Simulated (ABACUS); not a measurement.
Ge: equation of state with BP86

Ge:

```
Ge
1.0
    -2.57449    2.57449    1.39741
     2.57449   -2.57449    1.39741
     2.57449    2.57449   -1.39741
Ge
2
Cartesian
  0.0000 0.0000 1.3974
  2.5745 0.0000 0.6987
```

This isn't the form of Ge at room conditions, which is diamond.

```
Program             : ABACUS 3.10.1
Task                : equation of state
Functional          : BP86
Potentials or basis : GBRV ultrasoft 1.5 PBE
Cutoff              : 544 eV
Density cutoff      : 4354 eV
Basis               : plane waves
k mesh              : 9 × 9 × 9
Occupations         : fermi-dirac, width 0.05 eV
Spin                : no spin polarisation
```

| Quantity | Value |
| --- | --- |
| Equilibrium volume | 19.65 Å³/atom (rough: see the caveat) |
| Bulk modulus at fixed shape and positions | 63 GPa (rough) |

Energy against volume, from the lowest point:
```tsv
volume (Å³/atom)	energy (meV/atom)
17.413	63.14
17.783	42.21
18.154	26.05
18.524	14.19
18.895	6.13
19.265	1.52
19.636	0.00
```

All runs of the series together: 81 s on 4 threads of Intel(R) Xeon(R) Platinum 8375C CPU @ 2.90GHz (Ice Lake) (shared host).

Caveat: the minimum lies near or beyond the end of the volumes run; the cell was scaled at fixed shape and fractional positions, which overstates the stiffness of a crystal with free parameters, most of all of layers and chains; the potentials were made for another functional, which shifts forces and pressure.
